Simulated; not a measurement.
**Trial inputs on InP**

All trials start from this input:

```yaml
crystal:
  lattice:
    - [0.0, 2.9519763857, 2.9519763857]
    - [2.9519763857, 0.0, 2.9519763857]
    - [2.9519763857, 2.9519763857, 0.0]
  atoms:
    - { symbol: In, position: [0.0, 0.0, 0.0] }
    - { symbol: P, position: [0.25, 0.25, 0.25] }
basis:
  ecutwfc: 420
kpoints:
  mp_grid: { grid: [4, 4, 4] }
hamiltonian:
  xc: pbe
scf:
  occupations: { method: gaussian, width: 0.1 }
output:
  forces: true
  stress: true
  eigenvalues: true
```

Command:

```bash
dft run input.yaml --threads 1 --pin off --max-ram 1331MiB --backend cpu --events-out ev --progress --plain --runs-dir out
```

The run converges in 7 SCF iterations on 8 irreducible k-points: pressure 1.95 GPa, gap on the sampled k-points 0.58 eV.

The inputs are trials, many of them unsound on purpose. Their numbers show the effect of the settings and aren't properties of the material. Each trial's input is given as a difference from the reference's; energies are extrapolated to zero smearing where there is one, and pressure is positive in compression. Charged cells sit in a uniform background, and their pressures hang on that convention.

Problem. Trial 1 (volume scaled):

```diff
 crystal:
   lattice:
-    - [0.0, 2.9519763857, 2.9519763857]
-    - [2.9519763857, 0.0, 2.9519763857]
-    - [2.9519763857, 2.9519763857, 0.0]
+    - [0.0, 3.1105808904, 3.1105808904]
+    - [3.1105808904, 0.0, 3.1105808904]
+    - [3.1105808904, 3.1105808904, 0.0]
-basis:
-  ecutwfc: 420
+basis: {}
 kpoints:
-  mp_grid: { grid: [4, 4, 4] }
+  mp_grid: { kspacing: 0.71 }
 hamiltonian:
+  dispersion: d3bj
+  pseudopotentials: { kind: nc }
 scf:
+  n_extra_bands: 30
+  mixing:
+    algorithm: msr1
+    beta: 0.082
+    preconditioner: kerker
+    globalisation: backtrack
+  initial_density: { chi_scale: 0, normalization: atom }
+  max_iter: 73
```

How does this run end?

Solution. The program refuses the input:

```text
Error: inconsistent input (scf.mixing.globalisation, scf.mixing.algorithm): a globalisation arm cannot compose with algorithm: msr1 — msr1 already controls and certifies its own steps through its trust region, and a second step-length controller rescaling those steps invalidates its predictive record …
```

Next try, with these keys changed back:

```diff
 scf:
-  mixing:
-    algorithm: msr1
-    beta: 0.082
-    preconditioner: kerker
-    globalisation: backtrack
-  initial_density: { chi_scale: 0, normalization: atom }
```

The run converges in 8 SCF iterations on 4 irreducible k-points: at 952 eV, the cutoff that these potentials take when none is typed, pressure -5.72 GPa, no gap.

Problem. Trial 2:

```diff
 crystal:
   atoms:
-    - { symbol: In, position: [0.0, 0.0, 0.0] }
+    - { symbol: In, position: [0.0, 0.0, 0.0], spin: 0.1 }
 basis:
-  ecutwfc: 420
+  ecutwfc: "14 Ha"
+  ecutrho_ratio: 5
 scf:
+  lower_state_search: "off"
+  n_extra_bands: 3
 output:
+  populations: true
+magnetization:
+  spin_polarized: true
+  magnetic_field: 300
```

What happens?

Solution. The run converges in 13 SCF iterations on 8 irreducible k-points: pressure 1.96 GPa, gap on the sampled k-points 0.55 eV, cell moment 0.00 μB (in the typed magnetic field). It warns that the cutoff lies under the recommended one, 420 eV for these potentials; that the bands leave little room for a larger moment; that the starting moments were lost.

Problem. Trial 3:

```diff
 kpoints:
-  mp_grid: { grid: [4, 4, 4] }
+  mp_grid: { grid: [2, 2, 2] }
+relax:
+  adjacent_minimum: "off"
+  f_tol: 0.03
+  max_steps: 5
+  cell: { p_target: 60 }
```

What does the program give?

Solution. The run stops unconverged after 31 SCF iterations:

```text
Error: variable-cell relaxation did not converge after 5 steps: max|allowed force component| = 2.57e-16 eV/Å (threshold 3.0e-2), largest principal stress residual = 7.98e-2 GPa on the free part of the cell (threshold 5.0e-2). Raise `relax.max_steps` over both its present limit and 5 …
```

Next try, with these keys changed back:

```diff
-relax:
-  adjacent_minimum: "off"
-  f_tol: 0.03
-  max_steps: 5
-  cell: { p_target: 60 }
```

The run converges in 7 SCF iterations on 3 irreducible k-points: energy 842 meV per atom above the reference, pressure 5.57 GPa, gap on the sampled k-points 0.49 eV.

Problem. Trial 4:

```diff
 basis:
-  ecutwfc: 420
+  ecutwfc: "22 Ry"
+  ecutrho_ratio: 2
 scf:
-  occupations: { method: gaussian, width: 0.1 }
+  occupations: { method: cold, width: "0.02 Ry" }
+  convergence: { dr2_threshold: "1e-4 eV" }
+  max_iter: 71
 output:
-  eigenvalues: true
+  eigenvalues: false
```

What happens?

Solution. The run converges in 5 SCF iterations on 8 irreducible k-points: energy 38.5 meV per atom above the reference, pressure 2.61 GPa. It warns that the cutoff lies under the recommended one, 420 eV for these potentials; that the SCF threshold is loose for the forces; that the SCF threshold is loose for the stress.

Problem. Trial 5:

```diff
+total_charge: -2
 basis:
-  ecutwfc: 420
+  ecutwfc: "24 Ry"
 kpoints:
-  mp_grid: { grid: [4, 4, 4] }
+  mp_grid: { kspacing: 0.74 }
 scf:
-  occupations: { method: gaussian, width: 0.1 }
+  occupations: { method: fermi_dirac, width: 0.042 }
+  mixing: { beta: 0.096, globalisation: backtrack }
+  max_iter: 30
+  convergence: { dr2_threshold: "1e-4 eV" }
```

What happens?

Solution. The run converges in 15 SCF iterations on 4 irreducible k-points: pressure 3.76 GPa (with the neutralising background of the charged cell). It warns that the cutoff lies under the recommended one, 420 eV for these potentials; that the SCF threshold is loose for the forces; that the SCF threshold is loose for the stress.

Problem. Trial 6:

```diff
 crystal:
   lattice:
-    - [0.0, 2.9519763857, 2.9519763857]
-    - [2.9519763857, 0.0, 2.9519763857]
-    - [2.9519763857, 2.9519763857, 0.0]
+    - [0.0, 2.9519763857, 2.9519763857]
+    - [2.9519763857, 0.0, 2.9519763857]
+    - [2.9519763857, 2.9519763857, 5.9039527714]
 scf:
+  max_iter: 30
+  convergence: { dr2_threshold: "1e-7 eV" }
```

How does this run end?

Solution. The program refuses the input:

```text
Error: invalid value for `crystal.lattice`: the lattice is degenerate (Ω = 0 Å³): its volume is under 1e-10 Å³
```

Next try, with these keys changed back:

```diff
 crystal:
   lattice:
-    - [0.0, 2.9519763857, 2.9519763857]
-    - [2.9519763857, 0.0, 2.9519763857]
-    - [2.9519763857, 2.9519763857, 5.9039527714]
+    - [0.0, 2.9519763857, 2.9519763857]
+    - [2.9519763857, 0.0, 2.9519763857]
+    - [2.9519763857, 2.9519763857, 0.0]
```

The run converges in 7 SCF iterations on 8 irreducible k-points: the reference's energy to 0.01 meV per atom, pressure 1.95 GPa, gap on the sampled k-points 0.58 eV. It warns that the SCF threshold is loose for the stress.

Problem. Trial 7:

```diff
 crystal:
+  symmetry: { time_reversal: false }
 basis:
-  ecutwfc: 420
+  ecutwfc: "8 Ha"
 kpoints:
-  mp_grid: { grid: [4, 4, 4] }
+  mp_grid: { grid: [2, 3, 1] }
 scf:
+  max_iter: 20
+relax:
+  adjacent_minimum: "off"
+  f_tol: 0.04
+  max_steps: 30
+  cell: { p_target: 60 }
```

How does this run end?

Solution. The program refuses the input:

```text
Error: inconsistent input (crystal.symmetry.time_reversal, crystal.symmetry.detect): time_reversal: false is refused where crystal.symmetry.detect is not typed false — with detection left on, false cannot take time reversal from the run: detection, or the section that takes its place, decides whether it is kept …
```

Problem. Trial 8:

```diff
 basis:
-  ecutwfc: 420
+  ecutwfc: 0
+  precision: f64
 hamiltonian:
+  dispersion: none
 scf:
+  mixing: { algorithm: msr1, beta: 0.042, preconditioner: kerker_dos }
+  initial_density: { chi_scale: 0, normalization: atom }
+  max_iter: 81
 output:
-  forces: true
+  forces: false
```

What happens?

Solution. The program refuses the input:

```text
Error: invalid value for `basis.ecutwfc`: must be finite and > 0; got 0 eV
```

Next try, with these keys changed back:

```diff
 basis:
-  ecutwfc: 0
+  ecutwfc: 420
```

The run converges in 7 SCF iterations on 8 irreducible k-points: pressure 1.95 GPa, gap on the sampled k-points 0.58 eV.